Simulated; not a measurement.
The system is BaC2.

```
Ba C
1.0
    -2.20352    2.20352    3.63449
     2.20352   -2.20352    3.63449
     2.20352    2.20352   -3.63449
Ba C
1 2
Cartesian
  0.0000 0.0000 0.0000
  0.0000 0.0000 3.0020
  0.0000 0.0000 4.2670
```

The cell comes from a database or a generator and needn't be the stable form of this composition.

Base run:

```yaml
Program: an electronic-structure code
Functional: r2SCAN0 form with a typed share of exact exchange
Potentials_or_basis: built-in PAW
Cutoff: "500 eV (not typed: the program's choice for these potentials)"
k_mesh: 5 × 5 × 5
Occupations: fermi-dirac, width 0.05 eV
Spin: no spin polarisation
```

Its results: band gap on the k mesh 2.82 eV, indirect (least direct gap 3.50 eV); pressure -1.6 GPa; largest force 0.986 eV/Å.

**Question.** The run is repeated on the same cell with these changes: share of exact exchange from 0.1 to 0.35. What comes out?

**Answer.** Band gap on the k mesh 4.68 eV, indirect (least direct gap 5.09 eV); pressure -2.4 GPa; largest force 1.623 eV/Å.

Caveats: odd divisions of the mesh miss points on the zone boundary, where band edges often lie, so the gap on the mesh can be too wide; spin-orbit coupling is left out, which moves the levels of the heavy elements; the PAW data sets come from PBE, with cores solved anew for the run's functional, which leaves a small shift of forces and pressure; the thresholds are loose for stress; forces of over 1 eV/Å show positions far from the minimum, so gaps and moduli don't describe the material at rest (some runs).

A k mesh can miss the band edges.

Time and hardware: of two timed runs behind this (inputs of 3 atoms), the shorter needed 54 s of wall time and the longer 58 s, on 2 threads of Arm Neoverse V1. Launch command: `dft run input.yaml --threads 2 --pin off --max-ram 5632MiB --backend cpu --events-out ev --progress --plain --runs-dir out`. The hosts were shared with other jobs. The program was a development build.
